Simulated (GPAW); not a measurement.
The system is ZnS (Wurtzite-2H).

```xyz
4
Lattice="3.8110 0.0000 0.0000 -1.9055 3.3004 0.0000 0.0000 0.0000 6.2340" Properties=species:S:1:pos:R:3 pbc="T T T"
Zn    1.9055    1.1001    3.1170
Zn    0.0000    2.2003    0.0000
S     1.9055    1.1001    5.5171
S     0.0000    2.2003    2.4001
```

```yaml
Program: GPAW 26.7.0
Task: relaxation of cell and atoms
Functional: r4SCAN
Potentials_or_basis: GPAW PAW data sets (gpaw-data 1.2.1)
Cutoff: 600 eV
Basis: pw
k_mesh: 6 × 6 × 3
Occupations: fermi-dirac, width 0.05 eV
Spin: no spin polarisation
```

At the start: pressure -0.9 GPa; volume 19.60 Å³/atom.

Where does the relaxation end?

Over 19 steps the energy falls by 6.8 meV/atom and the volume is 19.34 Å³/atom (-1.3 %); space group P6_3mc (No. 186, to 0.05 Å).

The path:
| step | energy change (eV) | largest force (eV/Å) | pressure (GPa) | volume (Å³) |
| --- | --- | --- | --- | --- |
| 1 | 0.0000 | 0.3252 | -0.88 | 78.41 |
| 2 | -0.0063 | 0.2922 | -0.85 | 78.32 |
| 3 | -0.0242 | 0.1296 | -0.20 | 77.59 |
| 4 | -0.0237 | 0.0169 | -0.39 | 77.75 |
| 5 | -0.0239 | 0.0133 | -0.35 | 77.70 |
| 6 | -0.0247 | 0.0137 | 0.14 | 77.23 |
| 7 | -0.0248 | 0.0189 | 0.16 | 77.21 |
| 8 | -0.0249 | 0.0295 | 0.16 | 77.21 |
| 9 | -0.0251 | 0.0333 | 0.12 | 77.24 |
| 10 | -0.0253 | 0.0273 | 0.03 | 77.33 |
| 11 | -0.0254 | 0.0170 | -0.04 | 77.39 |
| 12 | -0.0254 | 0.0260 | -0.07 | 77.43 |
| 13 | -0.0255 | 0.0366 | -0.11 | 77.46 |
| 14 | -0.0258 | 0.0560 | -0.18 | 77.53 |
| 15 | -0.0256 | 0.0991 | -0.34 | 77.68 |
| 16 | -0.0264 | 0.0569 | -0.18 | 77.53 |
| 17 | -0.0267 | 0.0502 | -0.16 | 77.50 |
| 18 | -0.0269 | 0.0322 | -0.02 | 77.37 |
| 19 | -0.0272 | 0.0065 | -0.02 | 77.37 |

Final structure:
```xyz
4
Lattice="3.7889 0.0000 0.0000 -1.8944 3.2813 0.0000 0.0000 0.0000 6.2233" Properties=species:S:1:pos:R:3 pbc="T T T"
Zn    1.8944    1.0938    3.1047
Zn    0.0000    2.1875   -0.0069
S     1.8944    1.0938    5.4300
S     0.0000    2.1875    2.3184
```

Caveat: the real-space grid changes only in steps as the cell moves; the PAW data sets were made with another functional, which shifts forces and pressure a little.

The r4SCAN cell relaxation behind this (4 atoms in its input) took 33 min of wall time on one thread of Arm Neoverse V2. The host was shared, so the time is rough.
